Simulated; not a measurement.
Runs of the program on InTe. Symmetry: Fm-3m, No. 225, cubic system. The conventional cell has a = 6.160 Å, b = 6.160 Å, c = 6.160 Å, α = 90.00°, β = 90.00°, γ = 90.00°. Te (site symmetry m-3m) has 6 In at 3.08 Å as nearest neighbours. In (site symmetry m-3m) has 6 Te at 3.08 Å as nearest neighbours.

```csv
level,pressure (GPa),relaxed volume (Å³/atom)
PBEsol+D3(BJ),0.0,28.03
revPBE+D4,0.0,29.58
RPBE+D4,0.0,(a)
PBEsol+D4,0.0,28.56
RPBE+D3(BJ),0.0,(b)
```

Alike in all rows: task relaxation of cell and atoms; potentials or basis built-in PAW; no spin polarisation; cell relaxed; k mesh 8 × 8 × 8; cutoff (eV) 420; smearing fermi-dirac 0.05 eV.

Task: Fill in the values left out.

Result: (a) 29.40; (b) 23.97.

Caveats: the plane-wave basis is chosen anew once the cell has moved, so the energies of steps on either side of that aren't comparable; the PAW data sets come from PBE, with cores solved anew for the run's functional, which leaves a small shift of forces and pressure; pairwise dispersion overbinds metals, which lowers pressure and volume (some runs); the volume moved by over 15 % (some runs); the volume moved by -18 % from the deposited cell, more than functionals usually miss (some runs).

Runs at the PBE level aren't shown here.

Wall-clock times with 2 atoms in the input: revPBE+D4 cell relaxation, 2.8 s; PBEsol+D4 cell relaxation, 2.9 s; RPBE+D4 cell relaxation, 3 s; PBEsol+D3(BJ) cell relaxation, 3.2 s; RPBE+D3(BJ) cell relaxation, 3.9 s. They ran on 2 threads of Arm Neoverse V2. Each time covers all that its run computed. The hosts were shared with other jobs. The program was a development build.
